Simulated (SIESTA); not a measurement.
**InTe under changes of volume**

One of the cells (29.218 Å³/atom); the others are scaled copies at fixed shape and fractional positions:

```
Te In
1.0
     0.00000    3.08000    3.08000
     3.08000    0.00000    3.08000
     3.08000    3.08000    0.00000
Te In
1 1
Cartesian
  3.0800 3.0800 3.0800
  0.0000 0.0000 0.0000
```

```yaml
Program: SIESTA 5.4.2
Functional: PBEsol
Potentials_or_basis: PseudoDojo 0.4 standard (PBEsol files)
Basis: DZP (energy shift 0.002 Ry; radii capped at 9.5 bohr)
Grid_cutoff: 500 Ry
Energy_shift: 0.002 Ry
k_mesh: 8 × 8 × 8
Occupations: fermi-dirac, width 0.05 eV
Spin: no spin polarisation
```

```csv
volume (Å³/atom),energy over the lowest point (meV/atom),pressure (GPa)
27.465,38.42,5.3
28.049,21.94,3.9
28.634,10.28,2.6
29.218,?,?
29.802,0.08,0.5
30.387,0.00,-0.4
30.971,2.96,-1.2
```

Problem. What does the run at 29.218 Å³/atom give?

Solution. Energy over the lowest point 2.89 meV/atom; pressure 1.5 GPa.

Worked out: A Birch-Murnaghan fit of order 3 (a polynomial in V^(-2/3)) to the other rows has its minimum at 30.08 Å³/atom with B0 = V·E''(V) = 43 GPa and B' = 6.5. It gives 3.28 meV/atom at 29.218 Å³/atom, against the run's 2.89, and -dE/dV = 1.4 GPa, against 1.5.

Energies are extrapolated to zero smearing.

Caveats: semicore shells carry a single zeta, which can move pressures by several GPa and volumes by a few percent; the basis of atomic orbitals isn't converged, which shifts pressures, moduli and gaps.

Cost: 7 timed runs behind this (PBEsol single point; inputs of 2 atoms) took 35 to 40 s of wall time each (median 37 s), on one thread of Arm Neoverse V1. Launch command of the longest: `siesta < InTe.fdf > InTe.out 2>&1`. The hosts were shared with other jobs.
